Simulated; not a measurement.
Input and command of a calculation (plane waves; scalar-relativistic PAW potentials unless the input names others):

```yaml
crystal:
  lattice:
    - [1.7834, -1.7834, 0.0]
    - [1.7834, 0.0, -1.7834]
    - [7.5666127019, 7.5666127019, 7.5666127019]
  atoms:
    - { symbol: Cx, position: [0.6666666667, 0.6666666667, 0.2553658459] }
    - { symbol: C, position: [0.0, 0.0, 0.098236972] }
    - { symbol: C, position: [0.3333333333, 0.3333333333, 0.4124947198] }
    - { symbol: C, position: [0.6666666667, 0.6666666667, 0.7267524677] }
    - { symbol: C, position: [1.0, 1.0, 0.5696235938] }
    - { symbol: C, position: [0.3333333333, 0.3333333333, 0.8838813416] }
    - { symbol: C, position: [0.6666666667, 0.6666666667, 0.3732125014] }
    - { symbol: C, position: [1.0, 1.0, 0.2160836274] }
    - { symbol: C, position: [0.3333333333, 0.3333333333, 0.5303413753] }
    - { symbol: C, position: [0.6666666667, 0.6666666667, 0.8445991232] }
    - { symbol: C, position: [0.0, 0.0, 0.6874702492] }
    - { symbol: C, position: [0.3333333333, 0.3333333333, 0.0589547535] }
basis:
  ecutwfc: 420
kpoints:
  mp_grid: { grid: [10, 10, 2] }
hamiltonian:
  xc: lda
scf:
  occupations: { method: gaussian, width: 0.05 }
  max_iter: 50
output:
  forces: true
  eigenvalues: true
  stress: true
```

```bash
dft run input.yaml --threads 2 --pin off --max-ram 5120MiB --backend cpu --events-out ev --progress --plain --runs-dir out
```

Problem. What is wrong with this input?

Solution. The program refuses it, because of an unknown element (crystal.atoms[0].symbol: "C" → "Cx"). With the sound run's settings it is accepted.

Abridged log:
```
Error: YAML parse error: error: line 7 column 17: `Cx` is not an element symbol (H … Og, case-exact)
 --> <input>:7:17
  |
5 |     - [7.5666127019, 7.5666127019, 7.5666127019]
6 |   atoms:
7 |     - { symbol: Cx, position: [0.6666666667, 0.6666666667, 0.2553658459] }
  |                 ^ `Cx` is not an element symbol (H … Og, case-exact)
8 |     - { symbol: C, position: [0.0, 0.0, 0.098236972] }
9 |     - { symbol: C, position: [0.3333333333, 0.3333333333, 0.4124947198] }
  |
```